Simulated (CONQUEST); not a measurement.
# GeSe under changes of volume

One of the cells (22.567 Å³/atom); the others are scaled copies at fixed shape and fractional positions:

```
Se Ge
1.0
     3.82000    0.00000    0.00000
     0.00000    4.38000    0.00000
     0.00000    0.00000   10.79000
Se Ge
4 4
Direct
  0.25000 0.50300 0.14800
  0.25000 0.99700 0.64800
  0.75000 0.00300 0.35200
  0.75000 0.49700 0.85200
  0.25000 0.10600 0.87900
  0.25000 0.39400 0.37900
  0.75000 0.60600 0.62100
  0.75000 0.89400 0.12100
```

- Program: CONQUEST 1.3
- Functional: PBEsol
- Potentials or basis: PseudoDojo NC PBEsol, DZP, grid of 36 × 48 × 108 points
- k mesh: 7 × 6 × 3
- Occupations: fermi-dirac, width 0.05 eV
- Spin: no spin polarisation

| volume (Å³/atom) | energy over the lowest point (meV/atom) | pressure (GPa) | gap on the mesh (eV) | largest force (eV/Å) |
| --- | --- | --- | --- | --- |
| 21.213 | 32.28 | 6.2 | 0.45 | 0.840 |
| 21.664 | ? | ? | ? | ? |
| 22.115 | 7.52 | 2.7 | 0.55 | 0.496 |
| 22.567 | 1.86 | 1.3 | 0.59 | 0.383 |
| 23.018 | 0.00 | 0.1 | 0.63 | 0.277 |
| 23.469 | 1.27 | -1.0 | 0.68 | 0.201 |
| 23.921 | 5.66 | -2.2 | 0.71 | 0.136 |

Problem. What does the run at 21.664 Å³/atom give?

Solution. Energy over the lowest point 17.43 meV/atom; pressure 4.4 GPa; gap on the mesh 0.50 eV; largest force 0.661 eV/Å.

Worked out: A Birch-Murnaghan fit of order 3 (a polynomial in V^(-2/3)) to the other rows has its minimum at 23.04 Å³/atom with B0 = V·E''(V) = 59 GPa and B' = 5.6 at fixed shape and positions, which overstates the stiffness. It gives 17.48 meV/atom at 21.664 Å³/atom, against the run's 17.43, and -dE/dV = 4.4 GPa, against 4.4. A straight line through the other rows of the gap, of slope 2.18 eV per unit of ln V, gives 0.50 eV, against the run's 0.50.

Energies are extrapolated to zero smearing.

Caveats: an odd mesh through Γ misses points on the zone boundary, where band edges often lie; the basis of atomic orbitals isn't converged, which shifts pressures, moduli and gaps. Spin-orbit coupling on Ge, Se is left out.

Time and hardware: 7 timed runs behind this (PBEsol equation of state) needed 69 to 82 s of wall time each (median 76 s), on one thread of Intel Xeon 6975P-C (Granite Rapids). Launch command: `Conquest`. The hosts were shared with other jobs.
